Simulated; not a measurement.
# Polymorphs of K2S3

Method: DFT PBE, scalar-relativistic, plane waves, PAW. All cells share a 420 eV cutoff and Γ-centred k meshes spaced at most 0.3 Å⁻¹ (0.19 for metals, 2π included).

Temperature and zero-point effects are left out. The comparison covers the computed candidates alone. The k mesh leaves about 4 meV/atom of noise in metals. No run is spin-polarised.

```
#                      started from      space group  atoms  V (Å³/atom)  ΔE (meV/atom)  gap on mesh (eV)
1                     database cell  Cmc2_1 (No. 36)     10         28.5              0              1.26
2         tetradymite type, changed   R-3m (No. 166)      5         28.5            444              0.00
3  A-type sesquioxide type, changed  P-3m1 (No. 164)      5         30.0            451              0.00
4                     a random cell  P-62m (No. 189)      5         27.2            537              0.00
5            corundum type, changed   R-3c (No. 167)     10         34.1            547              0.00
6    sites of a reported Mg3P2 cell  Pn-3m (No. 224)     10         34.3            926              0.00
```

The lowest structure: Space group Cmc2_1 (No. 36), orthorhombic, a = 7.345 Å, b = 10.235 Å, c = 7.579 Å. Around K on Wyckoff site a (2 atoms of the primitive cell) lie 7 S at 3.24–3.37 Å and 1 K at 3.63 Å; around K on Wyckoff site a (2 atoms of the primitive cell) lie 8 S at 3.13–3.60 Å and 1 K at 3.63 Å; S on Wyckoff site b (4 atoms of the primitive cell) has 1 S at 2.11 Å; S on Wyckoff site a (2 atoms of the primitive cell) has 2 S at 2.11 Å. Its energy against the elements is -0.804 eV/atom. Energies over the elements count from the lowest elemental structures computed at the same level, with no empirical corrections.

Space group Cmc2_1 (No. 36). a = 7.345 Å, b = 10.235 Å, c = 7.579 Å, α = 90.00°, β = 90.00°, γ = 90.00°
| atom | site | symmetry | x | y | z |
| --- | --- | --- | --- | --- | --- |
| K | 4a | m.. | 0.5000 | 0.0836 | 0.8441 |
| K | 4a | m.. | 0.5000 | 0.6056 | 0.1121 |
| S | 8b | 1 | 0.2306 | 0.8436 | 0.9993 |
| S | 4a | m.. | 0.5000 | 0.3010 | 0.1545 |

The second: Space group R-3m (No. 166), trigonal, a = 4.199 Å, c = 28.044 Å. K is coordinated by 3 S at 3.08 Å and 3 S at 3.51 Å (next S at 3.85 Å); S on Wyckoff site a (1 atom of the primitive cell) has 6 K at 3.08 Å; around S on Wyckoff site c (2 atoms of the primitive cell) lie 3 S at 2.47 Å.

Run times: 10 of the runs behind this took 4.4 s to 4.9 min of wall time each (median 90 s), on 1 to 10 threads of various Arm Neoverse and Intel Xeon processors (where recorded). Launch command of the longest: `dft run input.yaml --threads 1 --pin off --max-ram 2560MiB --backend cpu --events-out ev --progress --plain --runs-dir out`. Some hosts were shared, so the times are rough. The program was a development build.
